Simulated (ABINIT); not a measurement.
# HgS (Fm-3m) in ABINIT: reference runs

How does HgS come out in PBE? The cell is run as given.

All numbers are computed with ABINIT 10.8.3 (patched build); they aren't measurements. Logs are shortened: lines on timing, memory, paths and dates and some standing lists are left out, and cuts for length are marked. The log counts tension as positive stress, the text compression.

**1. The structure**

It takes space group Fm-3m (No. 225, cubic). Conventional cell: a = 5.582 Å, b = 5.582 Å, c = 5.582 Å, α = 90.00°, β = 90.00°, γ = 90.00°. Around Hg (site symmetry m-3m) lie 6 S at 2.79 Å. Around S (site symmetry m-3m) lie 6 Hg at 2.79 Å.

Measurements of this composition are mostly on another form, of space group No. 152.

**2. Single point, PBE**

Input file run.abi:

```
pp_dirpath "./"
pseudos "Hg.GGA_PBE-JTH.xml, S.GGA_PBE-JTH.xml"

acell 7.4582533622 7.4582533622 7.4582533622
rprim
     0.0000000000     0.7071067812     0.7071067812
     0.7071067812     0.0000000000     0.7071067812
     0.7071067812     0.7071067812     0.0000000000
ntypat 2
znucl 80 16
natom 2
typat 1 2
xred
     0.0000000000     0.0000000000     0.0000000000
     0.5000000000     0.5000000000     0.5000000000

ecut 20.0
pawecutdg 40.0
pawxcdev 0

kptopt 1
ngkpt 8 8 8
nshiftk 1
shiftk 0.0 0.0 0.0

ixc 11

nband 13
occopt 3
tsmear 0.05 eV

nstep 100
tolvrs 1.0e-9

iomode 3
prtwf 0
prtden 0
prteig 0
prtebands 0
enunit 2
```

Potentials or basis: JTH PAW PBE v2.0.

On the command line:

```console
$ abinit run.abi > log 2>&1
```

run.abo:

```text
.Version 10.8.3 of ABINIT
 Symmetries : space group Fm -3 m (#225); Bravais cF (face-center cubic)
================================================================================
 Values of the parameters that define the memory need of the present run
     intxc =       0    ionmov =       0      iscf =      17    lmnmax =      18
     lnmax =       6     mgfft =      30  mpssoang =       3    mqgrid =    3001
     natom =       2  nloc_mem =       2    nspden =       1   nspinor =       1
    nsppol =       1      nsym =      48    n1xccc =       1    ntypat =       2
    occopt =       3   xclevel =       2
       mpw =        1283          nfft =       27000          nkpt =          29
 PAW method is used; the additional fine FFT grid is defined by:
   mgfftf=        45    nfftf =     91125
================================================================================
================================================================================

--------------------------------------------------------------------------------
------------- Echo of variables that govern the present computation ------------
--------------------------------------------------------------------------------
 -outvars: echo values of preprocessed input variables --------
            acell      7.4582533622E+00  7.4582533622E+00  7.4582533622E+00 Bohr
              amu      2.00590000E+02  3.20660000E+01
             ecut      2.00000000E+01 Hartree
           enunit           2
              ixc          11
         kptrlatt        8    0    0      0    8    0      0    0    8
          kptrlen      5.96660269E+01
            natom           2
            nband          13
            ngfft          30      30      30
          ngfftdg          45      45      45
             nkpt          29
            nstep         100
             nsym          48
           ntypat           2
           occopt           3
        pawecutdg      4.00000000E+01 Hartree
         pawxcdev           0
           prtden           0
        prtebands           0
           prteig           0
            prtwf           0
            rprim      0.0000000000E+00  7.0710678120E-01  7.0710678120E-01
                       7.0710678120E-01  0.0000000000E+00  7.0710678120E-01
                       7.0710678120E-01  7.0710678120E-01  0.0000000000E+00
          spgroup         225
           tolvrs      1.00000000E-09
           tsmear      1.83746611E-03 Hartree
            typat      1  2
           useylm           1
           xangst      0.0000000000E+00  0.0000000000E+00  0.0000000000E+00
                       2.7907649982E+00  2.7907649982E+00  2.7907649982E+00
            xcart      0.0000000000E+00  0.0000000000E+00  0.0000000000E+00
                       5.2737815283E+00  5.2737815283E+00  5.2737815283E+00
             xred      0.0000000000E+00  0.0000000000E+00  0.0000000000E+00
                       5.0000000000E-01  5.0000000000E-01  5.0000000000E-01
[... 143 lines left out ...]
 cartesian forces (hartree/bohr) at end:
    1     -0.00000000000000    -0.00000000000000    -0.00000000000000
    2     -0.00000000000000    -0.00000000000000    -0.00000000000000
 frms,max,avg= 0.0000000E+00 0.0000000E+00   0.000E+00  0.000E+00  0.000E+00 h/b

 cartesian forces (eV/Angstrom) at end:
    1     -0.00000000000000    -0.00000000000000    -0.00000000000000
    2     -0.00000000000000    -0.00000000000000    -0.00000000000000
 frms,max,avg= 0.0000000E+00 0.0000000E+00   0.000E+00  0.000E+00  0.000E+00 e/A
 length scales=  7.458253362200  7.458253362200  7.458253362200 bohr
              =  3.946737709739  3.946737709739  3.946737709739 angstroms
 Fermi (or HOMO) energy (hartree) =   0.16384   Average Vxc (hartree)=  -0.37112
 Eigenvalues (hartree) for nkpt=  29  k points:
 kpt#   1, nband= 13, wtk=  0.00195, kpt=  0.0000  0.0000  0.0000 (reduced coord)
  -0.31954   -0.06265   -0.06265   -0.06265   -0.06243   -0.06243    0.11883    0.11883
   0.11883    0.13093    0.51489    0.51489    0.51489
      occupation numbers for kpt#   1
   2.00000    2.00000    2.00000    2.00000    2.00000    2.00000    2.00000    2.00000
   2.00000    2.00000    0.00000    0.00000    0.00000
 prteigrs : prtvol=0 or 1, do not print more k-points.

 Fermi (or HOMO) energy (eV) =   4.45836   Average Vxc (eV)= -10.09857
 Eigenvalues (   eV  ) for nkpt=  29  k points:
 kpt#   1, nband= 13, wtk=  0.00195, kpt=  0.0000  0.0000  0.0000 (reduced coord)
  -8.69503   -1.70475   -1.70475   -1.70475   -1.69894   -1.69894    3.23360    3.23360
   3.23360    3.56292   14.01090   14.01090   14.01090
 prteigrs : prtvol=0 or 1, do not print more k-points.

--- !EnergyTerms
iteration_state     : {dtset: 1, }
comment             : Components of total free energy in Hartree
kinetic             :  1.49844923506593E+01
hartree             :  8.87069484788271E+00
xc                  : -6.88299916130834E+00
Ewald energy        : -4.65603620231651E+01
psp_core            :  2.82295649841920E+00
local_psp           : -2.78267620393436E+01
PAW spherical_terms :  2.05091250178656E+00
internal            : -5.25410670250694E+01
'-kT*entropy'       : -3.28562334466649E-04
total_energy        : -5.25413955874038E+01
total_energy_eV     : -1.42972420923173E+03
...

--- !EnergyTermsDC
iteration_state     : {dtset: 1, }
comment             : '"Double-counting" decomposition of free energy'
band_energy         : -7.59893596827391E-01
Ewald energy        : -4.65603620231651E+01
psp_core            :  2.82295649841920E+00
xc_dc               : -8.09023334997176E+00
PAW spherical_terms :  4.64291480560712E-02
internal            : -5.25411033234890E+01
'-kT*entropy'       : -3.28562334466649E-04
total_energy_dc     : -5.25414318858235E+01
total_energy_dc_eV  : -1.42972519696204E+03
...

--- !EnergyTermsWithPAWCore
iteration_state     : {dtset: 1, }
comment             : 'Components of total free energy, including PAW core contributions'
Total energy        : -2.00219121280318E+04
Total energy DC     : -2.00219121643303E+04
Total energy (eV)   : -5.44823984298966E+05
Total energy DC (eV): -5.44823985286696E+05
...

 Cartesian components of stress tensor (hartree/bohr^3)
  sigma(1 1)=  1.81061718E-05  sigma(3 2)=  0.00000000E+00
  sigma(2 2)=  1.81061718E-05  sigma(3 1)=  0.00000000E+00
  sigma(3 3)=  1.81061718E-05  sigma(2 1)=  0.00000000E+00

-Cartesian components of stress tensor (GPa)         [Pressure= -5.3270E-01 GPa]
- sigma(1 1)=  5.32701965E-01  sigma(3 2)=  0.00000000E+00
- sigma(2 2)=  5.32701965E-01  sigma(3 1)=  0.00000000E+00
- sigma(3 3)=  5.32701965E-01  sigma(2 1)=  0.00000000E+00

== END DATASET(S) ==============================================================
================================================================================

 -outvars: echo values of variables after computation  --------
            acell      7.4582533622E+00  7.4582533622E+00  7.4582533622E+00 Bohr
           etotal     -5.2541431886E+01
            fcart     -0.0000000000E+00 -0.0000000000E+00 -0.0000000000E+00
                      -0.0000000000E+00 -0.0000000000E+00 -0.0000000000E+00
            rprim      0.0000000000E+00  7.0710678120E-01  7.0710678120E-01
                       7.0710678120E-01  0.0000000000E+00  7.0710678120E-01
                       7.0710678120E-01  7.0710678120E-01  0.0000000000E+00
           strten      1.8106171774E-05  1.8106171774E-05  1.8106171774E-05
                       0.0000000000E+00  0.0000000000E+00  0.0000000000E+00
           xangst      0.0000000000E+00  0.0000000000E+00  0.0000000000E+00
                       2.7907649982E+00  2.7907649982E+00  2.7907649982E+00
             xred      0.0000000000E+00  0.0000000000E+00  0.0000000000E+00
                       5.0000000000E-01  5.0000000000E-01  5.0000000000E-01
 Calculation completed.
```

It took 22 s on 1 thread of AMD EPYC 7R43 (Zen 3), shared host; peak memory 0.11 GiB.

Results:

* Free energy: -1429.7252 eV
* Pressure: -0.5 GPa
* Band gap on the k mesh: none (metal or under the smearing width)
* Valence electrons inside the program's atomic spheres: Hg 9.87; S 3.49

Spin-orbit coupling is left out, which matters for the levels of Hg.
